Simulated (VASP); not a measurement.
# ZrSiS: relaxation of cell and atoms with PBEsol

The system is ZrSiS.

```
CELL_PARAMETERS angstrom
3.54400 0.00000 0.00000
0.00000 3.54400 0.00000
0.00000 0.00000 8.05500
ATOMIC_POSITIONS crystal
Zr 0.00000 0.50000 0.27250
Zr 0.50000 0.00000 0.72750
Si 0.00000 0.00000 0.00000
Si 0.50000 0.50000 0.00000
S 0.00000 0.50000 0.62200
S 0.50000 0.00000 0.37800
```

```
Program                : VASP 6.6.1
Task                   : relaxation of cell and atoms
Functional             : PBEsol
Potentials or basis    : VASP PAW PBE potentials, release 64 (Zr_sv, Si, S)
Cutoff                 : 600 eV
k mesh                 : 10 × 10 × 6
Occupations            : methfessel-paxton, width 0.1 eV
Spin                   : no spin polarisation
Further INCAR settings : ALGO = Normal; EDIFF = 1e-06; IBRION = 2; EDIFFG = -0.01; NSW = 90; ISIF = 3
```

- Relaxed volume: 16.59 Å³/atom
- Relaxed cell: a = 3.518 Å, b = 3.518 Å, c = 8.042 Å, α = 90.00°, β = 90.00°, γ = 90.00°
- Space group after relaxing (to 0.05 Å): P4/nmm (No. 129)
- Energy gained by relaxing: 2.8 meV/atom
- Ionic steps: 6
- Pressure after relaxing: 0.0 GPa
- Largest force after relaxing: 0.004 eV/Å
- Band gap on the k mesh: none (metal or under the smearing width)

Forces on the atoms (eV/Å):
```
Zr   0.000  0.000 -0.001
Zr   0.000  0.000  0.001
Si   0.000  0.000  0.000
Si   0.000  0.000  0.000
S    0.000  0.000 -0.004
S    0.000  0.000  0.004
```

Stress tensor (GPa, compression positive):
```
 0.02  0.00  0.00
 0.00  0.02  0.00
 0.00  0.00 -0.09
```

Step by step:
```tsv
step	energy change (eV)	largest force (eV/Å)	pressure (GPa)	volume (Å³)
1	0.0000	0.2324	-2.31	101.17
2	0.0006	0.1021	2.87	97.66
3	-0.0146	0.1140	0.17	99.41
4	-0.0164	0.0526	0.06	99.50
5	-0.0168	0.0322	-0.01	99.56
6	-0.0170	0.0037	-0.02	99.55
```

Final structure:
```
CELL_PARAMETERS angstrom
3.51830 0.00000 0.00000
0.00000 3.51830 0.00000
0.00000 0.00000 8.04236
ATOMIC_POSITIONS crystal
Zr 0.00000 0.50000 0.27084
Zr 0.50000 0.00000 0.72916
Si 0.00000 0.00000 0.00000
Si 0.50000 0.50000 0.00000
S 0.00000 0.50000 0.62035
S 0.50000 0.00000 0.37965
```

Levels at points of the mesh, in eV from the Fermi level:
```
           k point  band 19  band 20  band 21  band 22  band 23  band 24  band 25  band 26
(0.00, 0.00, 0.00)    -2.42    -2.22    -2.22    -1.34     0.07     0.74     1.20     1.21
(0.50, 0.00, 0.00)    -2.04    -2.04    -0.72    -0.72     0.63     0.63     2.15     2.15
(0.50, 0.50, 0.00)    -3.95    -3.95    -2.32    -2.32     2.83     2.83     2.90     2.90
(0.00, 0.00, 0.50)    -2.79    -2.71    -2.14    -2.14     1.10     1.20     1.28     1.38
(0.50, 0.00, 0.50)    -2.16    -2.16    -0.48    -0.48     0.70     0.70     1.70     1.70
(0.50, 0.50, 0.50)    -3.86    -3.86    -2.30    -2.30     1.07     1.07     2.95     2.95
```

It took 8.2 min on 2 MPI ranks on Intel(R) Xeon(R) Platinum 8488C (Sapphire Rapids), on a shared host, peak memory 0.37 GiB a rank.

Caveat: the PAW data sets were made with another functional, which shifts forces and pressure a little.
